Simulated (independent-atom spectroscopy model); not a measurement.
Neutron scattering length density of NbNO

Material: NbNO, density 6.387 g/cm³ (from a cell in the Crystallography Open Database). Computed from tabulated neutron scattering lengths and cross sections; absorption goes as the wavelength, and magnetic scattering is left out.

Wavelength 4 Å.

| Item | Value |
| --- | --- |
| Scattering length density | 6.95 × 10⁻⁶ Å⁻² |
| Critical q | 0.0187 Å⁻¹ |
| Absorption coefficient | 0.212 cm⁻¹ |
| Incoherent coefficient | 0.0157 cm⁻¹ |
| N × coherent cross section (no crystal structure) | 0.673 cm⁻¹ |
| 1/e length, absorption and incoherent | 43.8 mm |
| X-ray scattering length density at Cu Kα (rₑNΣf₁, Henke) | 49.4 × 10⁻⁶ Å⁻² |
